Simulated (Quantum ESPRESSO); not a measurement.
**SrMg3 under changes of volume**

One of the cells (30.172 Å³/atom); the others are scaled copies at fixed shape and fractional positions:

```xyz
4
Lattice="3.5687 0.0000 0.0000 -1.7843 3.0906 0.0000 0.0000 0.0000 10.9424" Properties=species:S:1:pos:R:3 pbc="T T T"
Sr    1.7843    1.0302    5.4712
Mg    0.0000    0.0000    8.4456
Mg    0.0000    0.0000    2.4968
Mg    1.7843    1.0302    0.0000
```

The cell comes from a database or a generator and needn't be the stable form of this composition.

* Program: Quantum ESPRESSO 7.5
* Functional: PBE
* Potentials or basis: SSSP 1.3 efficiency PBE
* Cutoff: 748 eV
* Density cutoff: 5987 eV
* k mesh: 9 × 9 × 3
* Occupations: fermi-dirac, width 0.05 eV
* Spin: no spin polarisation

```csv
volume (Å³/atom),energy over the lowest point (meV/atom),pressure (GPa),largest force (eV/Å)
28.361,?,?,?
28.965,3.18,0.9,0.077
29.568,0.74,0.4,0.074
30.172,0.00,0.0,0.072
30.775,0.82,-0.4,0.069
31.378,3.06,-0.8,0.067
31.982,6.61,-1.1,0.065
```

Q: What does the run at 28.361 Å³/atom give?

A: Energy over the lowest point 7.47 meV/atom; pressure 1.4 GPa; largest force 0.080 eV/Å.

Worked out: A Birch-Murnaghan fit of order 3 (a polynomial in V^(-2/3)) to the other rows has its minimum at 30.15 Å³/atom with B0 = V·E''(V) = 21 GPa and B' = 3.5 at fixed shape and positions, which overstates the stiffness. It gives 7.49 meV/atom at 28.361 Å³/atom, against the run's 7.47, and -dE/dV = 1.4 GPa, against 1.4.

Energies are extrapolated to zero smearing.

Timing: 7 timed runs behind this (PBE single point; inputs of 4 atoms) took 38 to 45 s of wall time each (median 40 s), on one thread of Intel Xeon Platinum 8488C (Sapphire Rapids). Launch command: `OMP_NUM_THREADS=1 pw.x -in pw.in > pw.out`. The hosts were shared with other jobs.
